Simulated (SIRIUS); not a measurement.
Runs of SIRIUS 7.10.0 on MoPt. The typed cell holds 2 atoms: a = 2.926 Å, b = 3.043 Å, c = 4.830 Å, α = 98.87°, β = 87.45°, γ = 121.28°. The cell comes from a database or a generator and needn't be the stable form of this composition.

```tsv
potentials or basis	gap on the mesh (eV)	pressure (GPa)	largest force (eV/Å)
SG15 1.2 PBE (norm-conserving)	none	-24.5	0.57
PseudoDojo 0.4 PBE stringent (scalar relativistic)	none	-24.8	0.57
PseudoDojo 0.5 PBE standard (scalar relativistic)	none	-24.8	0.57
SPMS 1.0 PBE (norm-conserving)	none	-24.8	0.57
in-house norm-conserving set, PBE (scalar relativistic)	none	(a)	0.57
```

Alike in all rows: task single point; level PBE; no spin polarisation; cell all atoms moved at random; k mesh 6 × 5 × 3; cutoff (eV) 1152; smearing fermi-dirac 0.05 eV; the mesh is coarse, so values aren't converged.

Question: Estimate the missing entries.

Answer: (a) -24.6.

Caveats: all runs use coarse meshes.

A k mesh can miss the band edges, and the runs leave out spin-orbit coupling on Mo, Pt.

A gap of «none» marks a metal or a gap under the smearing width.

Run times: 5 timed runs behind this (PBE single point; inputs of 2 atoms) needed 1.8 to 2.3 min of wall time each (median 1.8 min), on one thread of Arm Neoverse V1. The hosts were shared, so the times are rough.
